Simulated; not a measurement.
**NbH2: how well frozen cores do**

The same cell of NbH2 is computed with all-electron LAPW, frozen-core PAW and datasets made for this crystal, to set the results side by side.

Method: DFT PBE, scalar-relativistic.

## (1) The system as given

Symmetry: Fm-3m, No. 225, cubic system. Conventional cell: a = 4.563 Å, b = 4.563 Å, c = 4.563 Å, α = 90.00°, β = 90.00°, γ = 90.00°. Around Nb (site symmetry m-3m) lie 8 H at 1.98 Å. H (site symmetry -43m) is surrounded by 4 Nb at 1.98 Å.

As a file:

```
Nb H
1.0
     0.00000    2.28150    2.28150
     2.28150    0.00000    2.28150
     2.28150    2.28150    0.00000
Nb H
1 2
Cartesian
  0.0000 0.0000 0.0000
  1.1407 1.1407 1.1407
  3.4223 3.4223 3.4223
```

Structure: COD 9009022, as refined from experiment and not relaxed.

Atoms are numbered in the order of the input: Nb1, H2, H3.

## (2) All-electron LAPW

Input file input.yaml:

```yaml
crystal:
  lattice:
    - [0.0, 2.2815, 2.2815]
    - [2.2815, 0.0, 2.2815]
    - [2.2815, 2.2815, 0.0]
  atoms:
    - { symbol: Nb, position: [0.0, 0.0, 0.0] }
    - { symbol: H, position: [0.25, 0.25, 0.25] }
    - { symbol: H, position: [0.75, 0.75, 0.75] }
kpoints:
  mp_grid: { grid: [15, 15, 15] }
  band_path:
    path:
      - [0.0, 0.0, 0.0]
      - [0.5, 0.0, 0.5]
      - [0.625, 0.25, 0.625]
      - [0.375, 0.375, 0.75]
      - [0.0, 0.0, 0.0]
      - [0.5, 0.5, 0.5]
      - [0.5, 0.25, 0.75]
      - [0.5, 0.0, 0.5]
    npoints: 8
scf:
  occupations: { method: fermi_dirac, width: 0.05 }
hamiltonian:
  xc: pbe
  pseudopotentials: { kind: all_electron, lapw: { basis_error: 0.001 } }
output:
  forces: true
  stress: true
  eigenvalues: true
  populations: true
  dos: { projected: true, de: 0.2, e_range: [-14, 8] }
```

Output:

```text
Nb: projections on atomic orbitals take those of the free atom 1s2 2s2 2p6 3s2 3p6 3d10 4s2 4p6 4d4 5s1, of charge +0.00 (hamiltonian.pseudopotentials.projection_atoms)
H: projections on atomic orbitals take those of the free atom 1s1, of charge +0.00 (hamiltonian.pseudopotentials.projection_atoms)
LAPW: plane waves up to 8.497 Å⁻¹, error target 1.0e-3 eV per atom; small_component_spin mean_spin; H in spheres of 0.683 Å, 1 of its electrons in bands, Dirac shells []; Nb in spheres of 1.293 Å, 31 of its electrons in bands, Dirac shells []
Engine: dft
Pseudopotentials: kind: all_electron
Pseudopotential: Nb, LAPW, valence charge 31, Koelling and Harmon's equation, gaussian nucleus
Pseudopotential: H, LAPW, valence charge 1, Koelling and Harmon's equation, gaussian nucleus
Functional definition: PBE
  parameter kappa = 0.804
  parameter beta = 0.06672455060314922
  exchange = pbe_x(kappa = kappa, mu = beta*pi^2/3)
  correlation = pbe_c(beta = beta)
Crystal: 3 atoms, lattice volume = 23.752 Å³
Basis set: ecut = 275.09630569970454 eV, 259 PW (Γ), exchange–correlation at level 2
Bands: 21, of which v1, the nominal top of the filled ones, is band 17 counted from 1 (16 counted from 0)
Symmetry: 48 space group operations
Space group: Fm-3m (ITA 225), of the structure as read, at distance tolerance 2.9e-5 Å
k-points: 120 of 3375
Non-local potential: Nb, projectors of the file, none
Non-local potential: H, projectors of the file, none
Initial density: superposition of atomic densities (chi_scale 0.1, normalization cell, long waves kept (reshape's long-wave potential 0.00 eV rms))
Initial wavefunctions: plane waves of lowest kinetic energy (no species holds an atomic orbital)
Functional: x = pbe(κ = 0.804, μ = 0.2195149727645171), c = pbe(β = 0.06672455060314922)
iter 1 solved again at ethr=6.24e-3 eV; its pass at ethr=1.00e-1 eV (dr2=2.06e0 eV) is discarded
SCF iter   1: F=—  HF=-103979.605442 eV  |F-HF|=—  |Δ(HF+E_count)|=         —  Δρ=9.40e-2  dr2=2.06e0  ethr=6.24e-3  ⟨swp⟩=2.0  Hψ=16700  notcnv=0
preconditioner: auto → Kerker (q_TF=auto, 2.882 Å⁻¹)  [metal: Δε(μ)=0.008 eV  Ē_g=9.582 eV  σ=0.050 eV  W_gap=0.04  n_scr=14 (ndim 8)  ℏωp=20.2 eV  f_vac=0.000  D(μ)=0.92/eV (n_scr^D=8)]
SCF iter   2: F=—  HF=-103978.367391 eV  |F-HF|=—  |Δ(HF+E_count)|=    1.24e0  Δρ=4.47e-2  dr2=5.12e-1  ethr=6.24e-3  ⟨swp⟩=2.5  Hψ=7024  notcnv=0
SCF iter   3: F=—  HF=-103978.210333 eV  |F-HF|=—  |Δ(HF+E_count)|=   1.57e-1  Δρ=2.07e-2  dr2=1.22e-1  ethr=1.55e-3  ⟨swp⟩=2.1  Hψ=7546  notcnv=0
iter 4 solved again at ethr=2.37e-5 eV; its pass at ethr=3.71e-4 eV (dr2=7.81e-3 eV) is discarded
SCF iter   4: F=—  HF=-103978.204540 eV  |F-HF|=—  |Δ(HF+E_count)|=         —  Δρ=5.21e-3  dr2=7.82e-3  ethr=2.37e-5  ⟨swp⟩=2.0  Hψ=12508  notcnv=0
the basis was enlarged: its passes take 41.7 KiB over the memory plan, 1 of 1 planned eigensolver slots
SCF iter   5: F=—  HF=-103978.205633 eV  |F-HF|=—  |Δ(HF+E_count)|=   1.09e-3  Δρ=1.49e-3  dr2=5.59e-4  ethr=2.37e-5  ⟨swp⟩=2.0  Hψ=7307  notcnv=0
SCF iter   6: F=—  HF=-103978.205604 eV  |F-HF|=—  |Δ(HF+E_count)|=   2.95e-5  Δρ=5.74e-4  dr2=8.77e-5  ethr=1.70e-6  ⟨swp⟩=2.0  Hψ=7306  notcnv=0
SCF iter   7: F=—  HF=-103978.205600 eV  |F-HF|=—  |Δ(HF+E_count)|=   3.99e-6  Δρ=1.01e-4  dr2=2.97e-6  ethr=2.66e-7  ⟨swp⟩=2.0  Hψ=7306  notcnv=0
SCF iter   8: F=—  HF=-103978.205599 eV  |F-HF|=—  |Δ(HF+E_count)|=   3.46e-7  Δρ=3.56e-5  dr2=2.77e-7  ethr=8.99e-9  ⟨swp⟩=3.0  Hψ=7550  notcnv=0
SCF iter   9: F=-103978.205599 eV  HF=-103978.205599 eV  |F-HF|=2.21e-9  |Δ(HF+E_count)|=   1.16e-7  Δρ=4.81e-6  dr2=3.70e-9  ethr=8.39e-10  ⟨swp⟩=2.0  Hψ=7309  notcnv=0
SCF 1 converged in 9 iterations: F = -103978.205599 eV  dr2 = 3.70e-9
NSCF: frozen V_eff on 57 k-points
SCF converged after 9 iterations
Free energy (F): -103978.205599 eV
Harris-Foulkes:  -103978.205599 eV  (|F-HF|=2.21e-9)
Internal energy: -103978.197364 eV  (E = F + TS)
E sigma→0 (E₀):  -103978.201482 eV
Entropy (-TS):   -0.008236 eV (-2.745 meV/atom)
Fermi energy:    16.788854 eV
--- Per-component energies (eV) ---
  E_band       = -4644.320459
  E_kinetic    = 107571.187676
  E_xc         = -3260.412041
  E_electrostatic = -208288.972999  (all electrons and nuclei)
  E_smearing   = -0.008236  (= −TS)
  E_closure    = 0.000000  (closes the sum)
  E_atoms      = -103960.524617  (free atoms, spherical and without spin; not in F)
  Σ components = -103978.205599   (vs F -103978.205599, Δ=0.00e0)
  Basis errors (estimates in eV, not in F): energy 4.8e-4 per atom: plane waves 4.4e-4 (2.8e-4 summed), levels above the bands 2.9e-75, relativity 2.9e-8, radial functions 3.7e-5, core shells 3.2e-13; eigenvalues (radial functions only) 9.9e-6; not estimated: angular momenta, meshes, grids; target (lapw.basis_error) 1.0e-3; muffin-tin radii H 0.683 Å, Nb 1.293 Å
--- Forces (eV/Å), atoms counted from 1 ---
  atom   1  Nb    -0.00000000     0.00000000    -0.00000000
  atom   2  H      0.00000000     0.00000000     0.00000000
  atom   3  H      0.00000000    -0.00000000    -0.00000000
  max |Σ_I F_I| component: 3.47e-18 eV/Å
--- Stress (GPa, compression-positive) ---
       -0.389730      -0.000000       0.000000
       -0.000000      -0.389730      -0.000000
        0.000000      -0.000000      -0.389730
  P = ⅓ Tr σ = -0.3897 GPa (-3.897 kbar)
--- Band table (eV; the first three rows and the last of 120) ---
  k-point 0: bands = ["-419.0177", "-326.8998", "-326.8998", "-326.8998", "-176.4835", "-176.4835", "-176.4835", "-176.4756", "-176.4756", "-38.6396", "-14.4178", "-14.4178", "-14.4178", "6.0836", "15.4338", "15.4338", "15.4338", "15.5399", "18.0305", "18.0305", "28.9665"]
  k-point 1: bands = ["-419.0177", "-326.8998", "-326.8998", "-326.8998", "-176.4835", "-176.4835", "-176.4835", "-176.4756", "-176.4756", "-38.6360", "-14.4488", "-14.4216", "-14.4216", "6.2049", "14.1821", "15.4961", "15.4961", "16.9396", "17.9782", "17.9782", "27.8768"]
  k-point 2: bands = ["-419.0177", "-326.8998", "-326.8998", "-326.8998", "-176.4835", "-176.4835", "-176.4835", "-176.4756", "-176.4756", "-38.6257", "-14.5355", "-14.4322", "-14.4322", "6.5508", "13.0708", "15.6548", "15.6548", "17.8707", "17.8707", "18.4738", "26.5942"]
  k-point 119: bands = ["-419.0177", "-326.8998", "-326.8998", "-326.8998", "-176.4835", "-176.4835", "-176.4835", "-176.4756", "-176.4756", "-38.5275", "-14.8865", "-14.8501", "-14.6443", "10.1747", "10.4541", "13.6332", "17.1572", "19.5078", "21.5545", "21.6544", "23.3959"]
--- Löwdin populations: 3 sites ---
  site symbol       q [e]
     0     Nb     40.7611
     1      H      1.0977
     2      H      1.0977
  spilling = 0.001014 (of n_electrons = 43.000000)
```

Run time: 13 s. Hardware: 1 thread, shared host.

Read from it: pressure -0.39 GPa; no gap.

Levels at the path's labelled points, in eV from the Fermi level:

| point | band 13 | band 14 | band 15 | band 16 | band 17 | band 18 | band 19 |
| --- | --- | --- | --- | --- | --- | --- | --- |
| Γ | -31.21 | -10.71 | -1.36 | -1.36 | -1.36 | -1.25 | 1.24 |
| X | -31.43 | -7.56 | -5.09 | -4.33 | 2.77 | 2.85 | 2.85 |
| U | -31.39 | -7.15 | -5.78 | -3.42 | 1.21 | 2.15 | 4.37 |
| K | -31.39 | -7.15 | -5.78 | -3.42 | 1.21 | 2.15 | 4.37 |
| Γ | -31.21 | -10.71 | -1.36 | -1.36 | -1.36 | -1.25 | 1.24 |
| L | -31.29 | -8.41 | -5.00 | -1.21 | -1.21 | 2.61 | 2.61 |
| W | -31.44 | -6.47 | -6.47 | -3.17 | 0.32 | 2.85 | 4.83 |
| X | -31.43 | -7.56 | -5.09 | -4.33 | 2.77 | 2.85 | 2.85 |

States per cell in windows of 1 eV (zero at the Fermi level; grid of 0.20 eV, so sharp peaks spill over the borders):

| from | to | total | Nb 4d | H 1s |
| --- | --- | --- | --- | --- |
| -10 | -9 | 0.15 | 0.01 | 0.07 |
| -9 | -8 | 0.44 | 0.10 | 0.21 |
| -8 | -7 | 1.04 | 0.45 | 0.47 |
| -7 | -6 | 0.99 | 0.44 | 0.49 |
| -6 | -5 | 1.20 | 0.41 | 0.71 |
| -5 | -4 | 0.11 | 0.06 | 0.05 |
| -4 | -3 | 0.36 | 0.32 | 0.03 |
| -3 | -2 | 0.74 | 0.70 | 0.02 |
| -2 | -1 | 0.74 | 0.71 | 0.01 |
| -1 | 0 | 1.09 | 1.07 | 0.00 |
| 0 | 1 | 1.28 | 1.22 | 0.02 |
| 1 | 2 | 1.14 | 1.08 | 0.03 |
| 2 | 3 | 1.64 | 1.55 | 0.06 |
| 3 | 4 | 0.91 | 0.64 | 0.16 |
| 4 | 5 | 0.37 | 0.17 | 0.12 |

## (3) Frozen-core PAW

input.yaml: that of step 2 with these lines changed.

```diff
@@ -26,3 +26,3 @@
   xc: pbe
-  pseudopotentials: { kind: all_electron, lapw: { basis_error: 0.001 } }
+  pseudopotentials: { kind: paw }
 output:
@@ -31,3 +31,5 @@
   eigenvalues: true
+  efg: { contact_densities: true }
   populations: true
+  bader: true
   dos: { projected: true, de: 0.2, e_range: [-14, 8] }
```

Output:

```text
Nb: output.efg is read without spin–orbit coupling, which moves field gradients at and beside such atoms by some per cent and up to a factor of two; PAW files take it under magnetization.noncollinear and magnetization.spin_orbit
Engine: dft
Pseudopotentials: kind: paw
Pseudopotential: Nb, paw, valence charge 13, recommended cutoff 420 eV (normal)
Pseudopotential: H, paw, valence charge 1, recommended cutoff 420 eV (normal)
Functional definition: PBE
  parameter kappa = 0.804
  parameter beta = 0.06672455060314922
  exchange = pbe_x(kappa = kappa, mu = beta*pi^2/3)
  correlation = pbe_c(beta = beta)
Crystal: 3 atoms, lattice volume = 23.752 Å³
Basis set: ecut = 420 eV, 459 PW (Γ), exchange–correlation on 48×48×48 points (8 copies of the dense FFT grid, shifted against one another)
Bands: 12, of which v1, the nominal top of the filled ones, is band 8 counted from 1 (7 counted from 0)
Symmetry: 48 space group operations
Space group: Fm-3m (ITA 225), of the structure as read, at distance tolerance 2.9e-5 Å
k-points: 120 of 3375
Non-local potential: Nb, projectors of the file, l = 0: 3, l = 1: 2, l = 2: 2, l = 3: 1
Non-local potential: H, projectors of the file, l = 0: 2, l = 1: 1
PAW form: soft (Blöchl's): semilocal exchange-correlation on the pseudo side does not see the compensation charge
PAW one-centre angular grid: Nb, 590 points (default); XC on 64 Gauss nodes
PAW one-centre angular grid: H, 110 points (default); XC on 64 Gauss nodes
Initial density: superposition of atomic densities (neutral atoms: chi_scale 0, normalization atom), corrected by the library's trained network
Initial wavefunctions: pseudopotential atomic-orbital guess
Functional: x = pbe(κ = 0.804, μ = 0.2195149727645171), c = pbe(β = 0.06672455060314922)
SCF iter   1: F=—  HF=-4584.765969 eV  |F-HF|=—  |Δ(HF+E_count)|=         —  Δρ=1.75e-3  dr2=5.20e-4  ethr=1.77e-3  ⟨swp⟩=5.2  Hψ=8088  notcnv=0
preconditioner: auto → none  [metal: Δε(μ)=0.008 eV  Ē_g=8.752 eV  σ=0.050 eV  W_gap=0.04  n_scr=8 (ndim 8)  ℏωp=20.2 eV  f_vac=0.000  D(μ)=1.02/eV (n_scr^D=14)  sad-step TF]
SCF iter   2: F=—  HF=-4584.766615 eV  |F-HF|=—  |Δ(HF+E_count)|=   6.46e-4  Δρ=9.03e-4  dr2=1.62e-4  ethr=3.47e-6  ⟨swp⟩=2.3  Hψ=2994  notcnv=0
SCF iter   3: F=—  HF=-4584.766844 eV  |F-HF|=—  |Δ(HF+E_count)|=   2.29e-4  Δρ=1.48e-4  dr2=2.60e-6  ethr=1.08e-6  ⟨swp⟩=2.0  Hψ=1676  notcnv=0
SCF iter   4: F=—  HF=-4584.766842 eV  |F-HF|=—  |Δ(HF+E_count)|=   1.85e-6  Δρ=3.13e-5  dr2=7.31e-8  ethr=1.73e-8  ⟨swp⟩=2.2  Hψ=1890  notcnv=0
iter 5 did not close the SCF: its close was put off for the readings that it lacked (scf_convergence_deferred on its scf_iter line)
SCF iter   5: F=-4584.766843 eV  HF=-4584.766843 eV  |F-HF|=2.99e-9  |Δ(HF+E_count)|=   2.30e-7  Δρ=6.00e-6  dr2=4.73e-9  ethr=4.87e-10  ⟨swp⟩=2.4  Hψ=2281  notcnv=0
SCF iter   6: F=-4584.766843 eV  HF=-4584.766843 eV  |F-HF|=3.85e-10  |Δ(HF+E_count)|=   1.69e-9  Δρ=1.79e-6  dr2=5.82e-10  ethr=3.16e-11  ⟨swp⟩=1.6  Hψ=4453  notcnv=0
SCF 1 converged in 6 iterations: F = -4584.766843 eV  dr2 = 5.82e-10
NSCF: frozen V_eff on 57 k-points
SCF converged after 6 iterations
Free energy (F): -4584.766843 eV
Harris-Foulkes:  -4584.766843 eV  (|F-HF|=3.85e-10)
Internal energy: -4584.758605 eV  (E = F + TS)
E sigma→0 (E₀):  -4584.762724 eV
Entropy (-TS):   -0.008237 eV (-2.746 meV/atom)
Fermi energy:    15.162643 eV
--- Per-component energies (eV) ---
  E_band       = -104.470834
  E_kinetic    = 423.386951
  E_local      = -806.614226  (includes V_loc(G=0)·N_el)
  E_nonlocal   = 122.380160
  E_hartree    = 251.234619
  E_xc         = -194.519464
  E_vxc        = -237.662770  (∫ρ·V_xc dr)
  E_paw        = -3074.318584  (= ΣΔE_a)
  E_vpaw       = -108.428094  (= ΣTr[D̂ρ^β])
  E_aug_tail   = -0.002470  (compensation charges beyond the density's cutoff)
  E_ewald      = -1306.305591
  E_smearing   = -0.008237  (= −TS)
  E_closure    = 0.000000  (closes the sum)
  Σ components = -4584.766843   (vs F -4584.766843, Δ=0.00e0)
--- Forces (eV/Å), atoms counted from 1 ---
  atom   1  Nb    -0.00000000     0.00000000    -0.00000000
  atom   2  H      0.00000000    -0.00000000    -0.00000000
  atom   3  H      0.00000000     0.00000000    -0.00000000
  max |Σ_I F_I| component: 2.60e-18 eV/Å
--- Stress (GPa, compression-positive) ---
       -0.341532      -0.000000      -0.000000
       -0.000000      -0.341532      -0.000000
       -0.000000       0.000000      -0.341532
  P = ⅓ Tr σ = -0.3415 GPa (-3.415 kbar)
--- PAW observables at the nuclei: V_zz in 10²¹ V/m², potentials from the cell's mean, atoms counted from 1 ---
  atom   1  Nb V_zz =    +0.000000   η = 0.0000   by run symmetry: forbidden
            electrostatic potential = -6140.599385 V   contact ρ = 540894.417861 e/Å³
  atom   2  H  V_zz =    +0.000000   η = 0.0000   by run symmetry: forbidden
            electrostatic potential = -49.516046 V   contact ρ = 2.950147 e/Å³
  atom   3  H  V_zz =    +0.000000   η = 0.0000   by run symmetry: forbidden
            electrostatic potential = -49.516046 V   contact ρ = 2.950147 e/Å³
--- Band table (eV; the first three rows and the last of 120) ---
  k-point 0: bands = ["-40.2641", "-16.0443", "-16.0443", "-16.0443", "4.4561", "13.8081", "13.8081", "13.8081", "13.9180", "16.4032", "16.4032", "27.3295"]
  k-point 1: bands = ["-40.2605", "-16.0753", "-16.0481", "-16.0481", "4.5775", "12.5573", "13.8702", "13.8702", "15.3154", "16.3510", "16.3510", "26.2448"]
  k-point 2: bands = ["-40.2502", "-16.1620", "-16.0586", "-16.0586", "4.9238", "11.4458", "14.0289", "14.0289", "16.2436", "16.2436", "16.8489", "24.9643"]
  k-point 119: bands = ["-40.1520", "-16.5129", "-16.4764", "-16.2707", "8.5489", "8.8286", "12.0076", "15.5317", "17.8808", "19.9284", "20.0287", "21.7704"]
--- Löwdin populations: 3 sites ---
  site symbol       q [e]
     0     Nb     12.7775
     1      H      1.0873
     2      H      1.0873
  spilling = 0.003191 (of n_electrons = 15.000000)
--- Bader charges: 3 sites ---
  site symbol  charge [e]  shift [e]
     0     Nb      1.2553     0.0013
     1      H     -0.6277     0.0007
     2      H     -0.6276     0.0007
  estimated error of the sums over rays = 1.8e-4 e
```

Run time: 15 s. Hardware: 1 thread, shared host.

Read from it: pressure -0.34 GPa; no gap.

| atom | Bader charge (e) | basin volume (Å³) |
| --- | --- | --- |
| Nb1 | +1.26 | 13.91 |
| H2 | -0.63 | 4.92 |

## (4) Datasets made for this crystal

input.yaml: that of step 3 with these lines changed.

```diff
@@ -26,3 +26,3 @@
   xc: pbe
-  pseudopotentials: { kind: paw }
+  pseudopotentials: { kind: all_electron, datasets: crystal }
 output:
@@ -32,4 +32 @@
   efg: { contact_densities: true }
-  populations: true
-  bader: true
-  dos: { projected: true, de: 0.2, e_range: [-14, 8] }
```

Output, cut to the lines that bear on the results:

```text
[...]
band count auto-derived: 13 (N_el = 15.0; filled up to band 8; 12 by the electrons, moments and atoms)
Nb: output.efg is read without spin–orbit coupling, which moves field gradients at and beside such atoms by some per cent and up to a factor of two; PAW files take it under magnetization.noncollinear and magnetization.spin_orbit
[...]
Pseudopotentials: kind: all_electron
Pseudopotential: Nb, paw, valence charge 13, recommended cutoff 320 eV (normal), Koelling and Harmon's equation, gaussian nucleus
Pseudopotential: H, paw, valence charge 1, recommended cutoff 320 eV (normal), Koelling and Harmon's equation, gaussian nucleus
Functional definition: PBE
[...]
Crystal: 3 atoms, lattice volume = 23.752 Å³
Basis set: ecut = 320 eV, 331 PW (Γ), exchange–correlation on 40×40×40 points (8 copies of the dense FFT grid, shifted against one another)
[...]
  atom   3  H      0.00000000    -0.00000000    -0.00000000
[...]
--- Stress (GPa, compression-positive) ---
       -0.387139      -0.000000      -0.000000
       -0.000000      -0.387139       0.000000
        0.000000      -0.000000      -0.387139
  P = ⅓ Tr σ = -0.3871 GPa (-3.871 kbar)
--- PAW observables at the nuclei: V_zz in 10²¹ V/m², potentials from the cell's mean, atoms counted from 1 ---
  atom   1  Nb V_zz =    +0.000000   η = 0.0000   by run symmetry: forbidden
            electrostatic potential = -6140.668365 V   contact ρ = 540954.378443 e/Å³
  atom   2  H  V_zz =    -0.000000   η = 0.0000   by run symmetry: forbidden
            electrostatic potential = -49.541246 V   contact ρ = 2.951520 e/Å³
  atom   3  H  V_zz =    +0.000000   η = 0.0000   by run symmetry: forbidden
            electrostatic potential = -49.541246 V   contact ρ = 2.951520 e/Å³
--- Band table (eV; the first three rows and the last of 120) ---
  k-point 0: bands = ["-38.6397", "-14.4180", "-14.4180", "-14.4180", "6.0836", "15.4337", "15.4337", "15.4337", "15.5400", "18.0304", "18.0304"]
[...]
```

It took 9 s on 1 thread, shared host.

In short: pressure -0.39 GPa; no gap.

| atom | contact density (e/Å³) |
| --- | --- |
| Nb1 | 540954.4 |
| H2 | 2.95152 |

## (5) Side by side

| method | pressure (GPa) | SCF cycles, all passes |
| --- | --- | --- |
| LAPW | -0.39 | 9 |
| PAW | -0.34 | 6 |
| crystal datasets | -0.39 | 7 |

## (6) Outcome

| quantity | value |
| --- | --- |
| pressure | LAPW -0.39, PAW -0.34, crystal datasets -0.39 GPa |
| gap (LAPW) | none |
| Bader charges (PAW) | Nb1 +1.26, H2 -0.63 e |

What this shows: The pressure is within half a GPa of zero, so the volume is close to equilibrium at this level. With 33 electrons in the bands of a cell, and no spin, a band must be partly filled: it is a metal at this level. Within 0.3 eV of the Fermi level the largest projected share is Nb 4d (98 %). The projection holds only the free atom's occupied shells (Nb 5s, Nb 4p, Nb 4d, H 1s in this range). PAW lies +0.05 GPa from LAPW in pressure.
